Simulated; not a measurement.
**GaSe: convergence and cost**

One table from this session's results is given with a row withheld; the runs are named, their logs left out.

Program: an electronic-structure code. Level of theory: DFT PBE, scalar-relativistic, plane waves, PAW for the base; runs at other levels say so in their headings and inputs. These are calculated values, not measurements.

1 further run of the same task is left out (it didn't finish).

## Starting point

The structure is trigonal, space group R3m (No. 160). Conventional cell: a = 3.774 Å, b = 3.774 Å, c = 26.114 Å, α = 90.00°, β = 90.00°, γ = 120.00°. Ga (site symmetry 3m) has 1 Ga at 2.44 Å and 3 Se at 2.47 Å as nearest neighbours. Se (site symmetry 3m) is surrounded by 3 Ga at 2.47 Å.

Coordinates:

```xyz
4
Lattice="1.8871 1.0895 8.7047 -1.8871 1.0895 8.7047 0.0000 -2.1790 8.7047" Properties=species:S:1:pos:R:3 pbc="T T T"
Ga    0.0000    0.0000   24.8916
Ga    0.0000    0.0000    1.2133
Se    0.0000    0.0000    6.3282
Se    0.0000    0.0000   11.0730
```

The structure comes from the Materials Project (structure only); it is used as listed.

## The base run, which the others are set against

input.yaml reads:

```yaml
crystal:
  lattice:
    - [1.8870902652, 1.0895120726, 8.7046986292]
    - [-1.8870902652, 1.0895120726, 8.7046986292]
    - [0.0, -2.1790241452, 8.7046986292]
  atoms:
    - { symbol: Ga, position: [0.95318656, 0.95318656, 0.95318656] }
    - { symbol: Ga, position: [0.04646048, 0.04646048, 0.04646048] }
    - { symbol: Se, position: [0.24232763, 0.24232763, 0.24232763] }
    - { symbol: Se, position: [0.42402533, 0.42402533, 0.42402533] }
basis:
  ecutwfc: 420
kpoints:
  mp_grid: { grid: [9, 9, 9] }
hamiltonian:
  xc: pbe
scf:
  occupations: { method: gaussian, width: 0.02 }
output:
  forces: true
  stress: true
  eigenvalues: true
  populations: true
```

It was run beforehand and gave: -4626.6382 eV/atom at zero smearing, pressure 1.88 GPa, largest force 0.280 eV/Å, gap on the mesh 1.38 eV, in 7 SCF cycles and 13 s.

Set-up of the first run:

input.yaml reads:

```yaml
crystal:
  lattice:
    - [1.8870902652, 1.0895120726, 8.7046986292]
    - [-1.8870902652, 1.0895120726, 8.7046986292]
    - [0.0, -2.1790241452, 8.7046986292]
  atoms:
    - { symbol: Ga, position: [0.95318656, 0.95318656, 0.95318656] }
    - { symbol: Ga, position: [0.04646048, 0.04646048, 0.04646048] }
    - { symbol: Se, position: [0.24232763, 0.24232763, 0.24232763] }
    - { symbol: Se, position: [0.42402533, 0.42402533, 0.42402533] }
basis:
  ecutwfc: 420
kpoints:
  mp_grid: { grid: [9, 9, 9] }
hamiltonian:
  xc: lda
scf:
  occupations: { method: gaussian, width: 0.02 }
output:
  forces: true
  stress: true
  eigenvalues: true
```

Steps of the session up to this table: Functional set to LDA; Functional: PBEsol; Functional set to r2SCAN.

One of the session's tables, all rows but one given; the rest of the session is left out.

It belongs to the step «The sweep of the functional side by side». 

```
functional  gap on the mesh (eV)  largest force (eV/Å)
       PBE                  1.38                 0.280
       LDA                     ?                     ?
    PBEsol                  1.30                 0.052
    r2SCAN                  1.87                 0.051
```

**Question.** Estimate the row for LDA.

The run gave: gap on the mesh (eV): 1.15; largest force (eV/Å): 0.140. In the column «gap on the mesh (eV)» it is the lowest.

Wall time of the runs with 4 atoms in the input, where recorded: LDA single point, 9.4 s; PBEsol single point, 10 s; PBE single point, 13 s; r2SCAN single point, 24 s; PBE single point with spin-orbit coupling, 90 s. They ran on 2 threads (processor not recorded). Each time covers all that its run computed. The program was a development build.
